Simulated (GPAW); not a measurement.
# ZrH in GPAW: convergence with density grid spacing (A)

ZrH:

```
Zr H
1.0
     3.24279    0.00000    0.00000
     0.00000    3.24279    0.00000
     0.00000    0.00000    4.94800
Zr H
2 2
Cartesian
  1.6214 0.0000 2.4740
  0.0000 1.6214 0.0000
  0.0000 0.0000 1.2370
  0.0000 0.0000 3.7110
```

* Program: GPAW 26.7.0
* Task: convergence study
* Functional: PBE
* Potentials or basis: GPAW PAW data sets (gpaw-data 1.2.1)
* Cutoff: 600 eV
* Basis: pw
* Grid spacing: 0.24 Å
* k mesh: 6 × 6 × 4
* Occupations: fermi-dirac, width 0.05 eV
* Spin: no spin polarisation

These are the settings of the first run; the series varies density grid spacing (A), with any setting tied to it.

Hardware: 1 thread of Arm Neoverse V1, on a shared host.

```tsv
density grid spacing (A)	energy less the tightest run, at zero smearing (meV/atom)	SCF cycles	CPU time (s)	peak memory (GiB)
0.24	-0.27	10	28	0.19
0.2	0.10	10	38	0.19
0.17	0.07	9	36	0.19
0.15	0.03	10	64	0.21
0.13	0.02	9	57	0.22
0.11	0.01	11	120	0.27
0.09	0.00	9	190	0.4
```

Against the tightest run, the energy stays within 1 meV/atom from 0.24 on. The tightest run that finished is the yardstick and may itself not be fully converged.
